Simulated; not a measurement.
## Two states of GdCu

```yaml
crystal:
  lattice:
    - [3.51220, 0.00000, 0.00000]
    - [0.00000, 3.51220, 0.00000]
    - [0.00000, 0.00000, 3.51220]
  atoms:
    - { symbol: Gd, position: [0.50000, 0.50000, 0.50000] }
    - { symbol: Cu, position: [0.00000, 0.00000, 0.00000] }
```

The numbers come from plane-wave PAW DFT: PBE, 420 eV, 7×7×7 Γ-centred k points, fermi-dirac occupations (width 0.1 eV). Nothing was relaxed.

State A: Gd1 up (collinear spin). State B: no moments (no spin polarisation).

Problem. Compare the two self-consistent states.

Solution. State A is lower by 3684.5 meV an atom at zero smearing; in free energy at this smearing B lies +3495.4 meV an atom from A.

```json
{"state": "A", "free energy (meV/atom)": "0.0", "largest moment in a small sphere (μB)": "7.00", "net moment (μB/cell)": "7.24", "gap on mesh (eV)": "metal", "pressure (GPa)": "0.1", "largest force (eV/Å)": "0.00"}
{"state": "B", "free energy (meV/atom)": "3495.4", "largest moment in a small sphere (μB)": "0.00", "net moment (μB/cell)": "0.00", "gap on mesh (eV)": "metal", "pressure (GPa)": "-0.8", "largest force (eV/Å)": "0.00"}
```

Origin: a database entry at a rescaled volume. Caveats: f shells without a U or exact exchange are poorly placed; open f shell without moments.

Of two timed runs behind this (inputs of 2 atoms), the shorter took 7.2 s of wall time and the longer 11 s, on one thread (processor not recorded). The program was a development build.
